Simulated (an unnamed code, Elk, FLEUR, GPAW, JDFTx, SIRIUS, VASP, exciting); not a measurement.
**One calculation of HfC, 8 ways**

```
Hf C
1.0
     0.00000    2.32500    2.32500
     2.32500    0.00000    2.32500
     2.32500    2.32500    0.00000
Hf C
1 1
Cartesian
  2.3250 2.3250 2.3250
  0.0000 0.0000 0.0000
```

Alike in all runs: task equation of state; functional PBEsol; k mesh 10 × 10 × 10; occupations fermi-dirac, width 0.05 eV; no spin polarisation; no spin-orbit coupling.

```csv
program and potentials,plane-wave cutoff (eV),notes,equilibrium volume (Å³/atom),bulk modulus (GPa)
"unnamed code, all-electron LAPW, scalar-relativistic",-,-,12.23,248.1
"VASP, PBE PAW files C, Hf_pv, 520 eV",520,potentials made for PBE,12.21,254.3
"SIRIUS, PseudoDojo 0.4.1 PBEsol standard (scalar relativistic)",1127,-,12.25,251.2
"GPAW, PAW data sets generated for this functional",800,-,12.31,253.4
"JDFTx, PseudoDojo-SR-PBEsol-0.4.1-standard with smoothed tails",1116,-,12.25,251.2
"exciting, all-electron LAPW+lo, shipped species files, valence relativity iora*",-,-,12.23,247.6
"Elk, all-electron APW+lo, large basis",-,-,12.23,248.0
"FLEUR, all-electron, FLAPW",-,-,12.23,247.7
```

The equilibrium volume spans 12.21 (VASP, PBE PAW files C, Hf_pv, 520 eV) to 12.31 Å³/atom (GPAW, PAW data sets generated for this functional), with all-electron results at 12.23. The bulk modulus spans 247.6 (exciting, all-electron LAPW+lo, shipped species files, valence relativity iora*) to 254.3 GPa (VASP, PBE PAW files C, Hf_pv, 520 eV), with all-electron results at 247.6 to 248.1.

Differences between rows come from potentials, basis sets and numerical settings, since the functional is the same but for its coding. Runs on potential files found faulty are left out.

The programs agree closely on a compact, very stiff carbide. That stiffness comes from strong covalent mixing of Hf d with C p states, reinforced by charge transfer to carbon. In the stoichiometric rock-salt compound the electron count essentially fills the bonding states and leaves the antibonding ones nearly empty, so compression and expansion are both costly.

The remaining scatter is more systematic in the bulk modulus than in the volume. Every run with pseudopotentials or PAW data is stiffer than the all-electron group, yet the volumes fall on both sides of 12.23 Å³/atom. GPAW combines the largest volume with a bulk modulus of 253.4 GPa, so the extra stiffness isn't simply a result of a smaller cell. SIRIUS and JDFTx, which use closely related potentials, coincide in both quantities, which suggests that the description of the ionic cores, probably that of Hf, matters more than the program. Resistance to uniform compression doesn't by itself establish hardness, which also depends on shear and on carbon vacancies.

Wall-clock times with 2 atoms in the input: PBEsol equation of state in the unnamed code, 76 s on one thread. The hosts were shared, so the times are rough. The unnamed code was a development build.
